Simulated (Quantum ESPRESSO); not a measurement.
The system is CsH.

```
Cs H
1.0
     0.00000    3.18800    3.18800
     3.18800    0.00000    3.18800
     3.18800    3.18800    0.00000
Cs H
1 1
Direct
  0.00000 0.00000 0.00000
  0.50000 0.50000 0.50000
```

Base run:

- Program: Quantum ESPRESSO 7.5
- Functional: WC
- Potentials or basis: GBRV 1.5 PBE
- Cutoff: 612 eV
- Density cutoff: 4898 eV
- k mesh: 6 × 6 × 6, shifted
- Occupations: fermi-dirac, width 0.05 eV
- Spin: no spin polarisation

Its results: pressure -0.6 GPa; electronic dielectric tensor (diagonal) 3.14.

Problem. The run is repeated on the same cell with these changes: functional from WC to LDA; potentials or basis from GBRV 1.5 PBE to GBRV 1.5 LDA. What comes out?

Solution. Pressure -1.3 GPa; electronic dielectric tensor (diagonal) 3.27.

Caveats: the potentials were made for another functional, which shifts forces and pressure (some runs).

Of two timed runs behind this (inputs of 2 atoms), the shorter took 75 s of wall time and the longer 81 s, on one thread of AMD EPYC 7R43 (Zen 3). The hosts were shared with other jobs, which can slow a run.
